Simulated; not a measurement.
A run of the program is set up as follows.

File input.yaml:

```yaml
crystal:
  lattice:
    - [4.1562282633, 0.0, 0.0]
    - [0.0, 4.1562282633, 0.0]
    - [0.0, 0.0, 4.1562282633]
  atoms:
    - { symbol: In, position: [0.0, 0.0, 0.0] }
    - { symbol: Ti, position: [0.5, 0.5, 0.0] }
    - { symbol: Ti, position: [0.5, 0.0, 0.5] }
    - { symbol: Ti, position: [0.0, 0.5, 0.5] }
kpoints:
  mp_grid: { grid: [7, 7, 7] }
  band_path:
    path:
      - [0.0, 0.0, 0.0]
      - [0.0, 0.5, 0.0]
      - [0.5, 0.5, 0.0]
      - [0.0, 0.0, 0.0]
      - [0.5, 0.5, 0.5]
      - [0.0, 0.5, 0.0]
    npoints: 8
scf:
  occupations: { method: fermi_dirac, width: 0.05 }
hamiltonian:
  xc: pbesol
  pseudopotentials: { kind: all_electron, lapw: { basis_error: 0.002 } }
output:
  forces: true
  stress: true
  eigenvalues: true
```

Potentials or basis: all-electron LAPW, scalar-relativistic.

Launch:

```bash
$ dft run input.yaml --threads 2 --pin off --max-ram 8192MiB --backend cpu --events-out ev --progress --plain --runs-dir out
```

Task: Estimate the pressure.

Result: -3.7 GPa.

Task: Estimate the band gap along the path.

Result: None (metal or under the smearing width).

Levels at the corners of the path, in eV from the Fermi level:
| point | band 26 | band 27 | band 28 | band 29 | band 30 | band 31 |
| --- | --- | --- | --- | --- | --- | --- |
| Γ | -0.91 | -0.91 | -0.91 | 0.77 | 0.77 | 0.77 |
| X | -1.34 | -0.60 | -0.13 | 0.51 | 0.51 | 0.79 |
| M | -1.45 | -0.38 | -0.21 | -0.21 | 0.71 | 0.71 |
| Γ | -0.91 | -0.91 | -0.91 | 0.77 | 0.77 | 0.77 |
| R | -1.46 | -1.46 | -1.46 | 0.61 | 0.61 | 0.61 |
| X | -1.34 | -0.60 | -0.13 | 0.51 | 0.51 | 0.79 |

Caveat: spin-orbit coupling is left out, which moves the levels of the heavy elements.

Cost: the PBEsol band structure behind this (4 atoms in its input) took 9.8 s (wall time) on 2 threads of Arm Neoverse V2, with a peak memory of 0.33 GiB. The host was shared, and the program was a development build.
